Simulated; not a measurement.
Compressing SiO$_{2}$

The calculation used an electronic-structure code, DFT PBEsol, scalar-relativistic, plane waves, PAW. Run with 420 eV cutoff, 6×6×6 k-mesh, Gaussian smearing of 0.02 eV, no spin polarisation.

The relaxed crystal:

```
CELL_PARAMETERS angstrom
-4.94087 4.28355 2.56084
4.94087 -4.28355 2.56084
4.94087 4.28355 -2.56084
ATOMIC_POSITIONS crystal
Si 0.85034 0.59281 0.44246
Si 0.15035 0.40788 0.55754
Si 0.85034 0.90788 0.75752
Si 0.15035 0.09281 0.24248
O 0.92220 0.76828 0.27204
O 0.06233 0.06233 0.00000
O 0.49624 0.26828 0.34609
O 0.49624 0.65016 0.72796
O 0.12254 0.27396 0.34858
O 0.92539 0.77396 0.65142
O 0.06233 0.56233 0.50000
O 0.92220 0.15016 0.65391
```

Cell and atoms are relaxed at each pressure within the symmetry of the start, at zero temperature, so transitions that lower the symmetry aren't seen. The k-mesh given is that at zero pressure and may differ at others. a, b and c are the lengths of the cell vectors above. Gaps are Kohn–Sham gaps over the whole zone.

```tsv
P (GPa)	V (Å³/atom)	V/V0	a (Å)	b (Å)	c (Å)
-1	18.82	1.042	7.099	7.099	7.099
0	18.07	1.000	7.023	7.023	7.023
1	17.39	0.963	6.957	6.957	6.957
4	14.90	0.825	6.792	6.792	6.792
12	10.55	0.584	6.502	6.502	6.502
25	9.11	0.504	6.382	6.382	6.382
```

Problem. Does one equation of state fit all points?

Solution. No: a third-order Birch–Murnaghan curve misses by up to 2.5 GPa, so the compression isn't smooth over this range.

Problem. What does pressure do to the gap?

Solution. The gaps are 5.67 eV at -1 GPa, 5.72 eV at 0 GPa, 5.76 eV at 1 GPa, 5.92 eV at 4 GPa, 5.25 eV at 12 GPa, 5.16 eV at 25 GPa.

This form isn't the usual stable structure of the compound.

Run times: 12 of the runs behind this (inputs of 12 atoms) took 27 s to 6.6 min of wall time each (median 1.7 min), on 2 threads of Arm Neoverse V2 or Intel Xeon Platinum 8259CL (Skylake/Cascade Lake). Of these: PBEsol cell relaxation, 2.2 min. Launch command: `dft run input.yaml --threads 2 --pin off --max-ram 5120MiB --backend cpu --events-out ev --progress --plain --runs-dir out`. The hosts were shared, and the program was a development build.
